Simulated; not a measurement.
## Gd2CuO4

Computed with an electronic-structure code (plane waves, PAW, 420 eV cutoff): PBE+U (U_eff = 5 eV on Gd 4f, 4 eV on Cu 3d), scalar-relativistic, collinear spin, 10×10×10 k-mesh, Gaussian smearing of 0.05 eV. The datasets are the program's generated set soft_2.

```
Gd Cu O
1.0
    -1.96371    1.96371    5.99320
     1.96371   -1.96371    5.99320
     1.96371    1.96371   -5.99320
Gd Cu O
2 1 4
Direct
  0.34884 0.34884 0.00000
  0.65116 0.65116 0.00000
  0.00000 0.00000 0.00000
  0.75000 0.25000 0.50000
  0.25000 0.75000 0.50000
  0.50000 0.00000 0.50000
  0.00000 0.50000 0.50000
```

The chain of runs began from a cell as deposited in COD, expanded in volume.

Magnetic state: ferromagnetic, site spin moments Gd 6.85 μB.

The pressure at this geometry is -0.1 GPa.

Task: Which orbitals carry the states at the Fermi level, and how many states are there?

Result: Within 0.1 eV of it: O 2p 50 %, Cu 3d 41 % (shares among the projected shells). The Fermi level sits on a steep edge: the density of states is 1.2, 0.8 and 0.7 states/eV per cell at −0.1, 0 and +0.1 eV.

Density of states (tetrahedra, averaged over 0.4 eV; states/eV per cell of 7 atoms; energy in eV from the Fermi level; projections on Löwdin-orthogonalised atomic orbitals, summed over sites):

```
    E  total  O 2p  Gd 4f up  Gd 4f down  Cu 3d up  Cu 3d down
-6.45    0.0   0.0       0.0         0.0       0.0         0.0
-6.05    0.6   0.4       0.0         0.0       0.1         0.0
-5.65    1.8   0.9       0.1         0.0       0.2         0.3
-5.25    6.8   1.3       4.5         0.0       0.5         0.4
-4.85   32.4   1.6      29.1         0.0       0.7         0.7
-4.45    5.9   2.1       0.4         0.0       1.3         1.6
-4.05    6.5   2.4       0.2         0.0       1.8         1.6
-3.65    4.7   1.3       0.0         0.0       1.5         1.6
-3.25    6.2   1.6       0.0         0.0       1.8         1.9
-2.85    6.4   3.6       0.1         0.0       0.7         0.6
-2.45    7.5   4.6       0.1         0.0       0.7         0.7
-2.05    7.0   4.5       0.1         0.0       0.7         0.6
-1.65    7.3   5.1       0.1         0.0       0.6         0.5
-1.25    8.1   6.3       0.1         0.1       0.4         0.5
-0.85    8.1   6.7       0.1         0.1       0.3         0.4
-0.45    7.2   5.9       0.1         0.0       0.4         0.3
-0.05    1.1   0.6       0.0         0.0       0.2         0.2
 0.35    0.6   0.3       0.0         0.0       0.1         0.1
 0.75    0.5   0.3       0.0         0.0       0.1         0.1
 1.15    0.5   0.2       0.0         0.0       0.1         0.1
 1.55    0.4   0.2       0.0         0.0       0.1         0.1
 1.95    0.4   0.2       0.0         0.0       0.1         0.1
 2.35    0.1   0.0       0.0         0.0       0.0         0.0
 2.75    0.0   0.0       0.0         0.0       0.0         0.0
 3.15    0.1   0.0       0.0         0.0       0.0         0.0
 3.55    0.8   0.1       0.0         0.0       0.0         0.0
 3.95    1.1   0.2       0.0         0.1       0.0         0.0
 4.35    2.0   0.3       0.0         0.2       0.0         0.0
 4.75    3.1   0.4       0.0         0.8       0.0         0.0
 5.15   14.4   0.4       0.0        11.5       0.0         0.0
 5.55   24.0   0.6       0.0        20.4       0.0         0.0
 5.95    4.8   0.5       0.0         0.9       0.0         0.0
```

No spin–orbit coupling, a notable omission for heavy elements. Site moments are of spin, integrated over atomic spheres.

Timing: of two timed runs behind this (inputs of 7 atoms), the shorter needed 29 s of wall time and the longer 72 s, on 4 threads of Intel Xeon Platinum 8488C (Sapphire Rapids). Of these: PBE+U single point, 29 s. Launch command: `dft run input.yaml --threads 4 --pin off --max-ram 8192MiB --backend cpu --events-out ev --progress --plain --runs-dir out`. The hosts were shared, and the program was a development build.
